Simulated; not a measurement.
# Where the states of Zr2Cu lie

Space group I4/mmm (No. 139). a = 3.220 Å, b = 3.220 Å, c = 11.183 Å, α = 90.00°, β = 90.00°, γ = 90.00°
```
atom  site  symmetry       x       y       z
  Zr    4e       4mm  0.0000  0.0000  0.3400
  Cu    2a     4/mmm  0.0000  0.0000  0.0000
```

The runs use the primitive cell with vectors (-1.610, 1.610, 5.592), (1.610, -1.610, 5.592), (1.610, 1.610, -5.592) Å, to which the k mesh refers.

The cell comes from COD entry 1524981, which wasn't checked; take it as a given geometry.

Spin polarisation is left out, and whether a magnetic state lies lower isn't shown here.

Computed with DFT, LDA, all-electron LAPW, scalar-relativistic.

The runs use a Γ-centred 14×14×14 k mesh, Fermi–Dirac smearing of 0.05 eV, basis error target 1 meV/atom, no spin polarisation.

Task: Which of the resolved shells contributes most within 0.3 eV of the Fermi level?

Result: Zr 4d, with 73 % of all states there; Zr 5s follows with 8 %.

Task: Where is the centre of the filled Zr 4d states between -14 eV and the top of the filled states?

Result: -1.79 eV from the Fermi level.

Task: Tabulate the density of states.

Result: States per eV and cell, averaged over 0.6 eV, from -7.0 to 2.4 eV, with energies (bin centres) from the Fermi level; empty bins are left out. The partial columns, the largest 5 alone, are projections on Löwdin-orthogonalised atomic shells (those that the program's projection atoms carry: the occupied ones and, for some elements, an empty d or f shell; other empty shells have no column), summed over atoms of an element. Weights on diffuse s and p shells depend on that basis and aren't pure angular character.
| E (eV) | total | Zr 4d | Cu 3d | Zr 5s | Cu 4s | Zr 4p |
| --- | --- | --- | --- | --- | --- | --- |
| -6.8 | 0.03 | 0.00 | 0.00 | 0.02 | 0.01 | 0.00 |
| -6.2 | 0.22 | 0.00 | 0.00 | 0.12 | 0.08 | 0.00 |
| -5.6 | 0.44 | 0.03 | 0.01 | 0.19 | 0.18 | 0.01 |
| -5.0 | 0.59 | 0.09 | 0.03 | 0.20 | 0.24 | 0.01 |
| -4.4 | 1.18 | 0.33 | 0.23 | 0.22 | 0.36 | 0.02 |
| -3.8 | 5.65 | 0.99 | 3.95 | 0.42 | 0.22 | 0.03 |
| -3.2 | 10.84 | 0.87 | 9.61 | 0.23 | 0.07 | 0.02 |
| -2.6 | 1.88 | 0.58 | 0.93 | 0.26 | 0.07 | 0.01 |
| -2.0 | 2.68 | 1.47 | 0.64 | 0.40 | 0.09 | 0.03 |
| -1.4 | 3.54 | 2.71 | 0.37 | 0.23 | 0.11 | 0.04 |
| -0.8 | 3.55 | 2.75 | 0.30 | 0.20 | 0.11 | 0.04 |
| -0.2 | 1.31 | 0.94 | 0.06 | 0.10 | 0.03 | 0.01 |
| 0.4 | 3.63 | 2.75 | 0.14 | 0.23 | 0.09 | 0.02 |
| 1.0 | 3.52 | 3.09 | 0.07 | 0.09 | 0.03 | 0.01 |
| 1.6 | 4.27 | 3.82 | 0.12 | 0.09 | 0.05 | 0.01 |
| 2.2 | 1.86 | 1.56 | 0.06 | 0.10 | 0.03 | 0.01 |

Time and hardware: the run behind this (3 atoms in its input) took 3.6 min of wall time on one thread of Arm Neoverse V1, with a peak memory of 1.2 GiB. The command was `dft run input.yaml --threads 1 --pin off --max-ram 4096MiB --backend cpu --events-out ev --progress --plain --runs-dir out`. The host was shared, so the time is rough. The program was a development build.
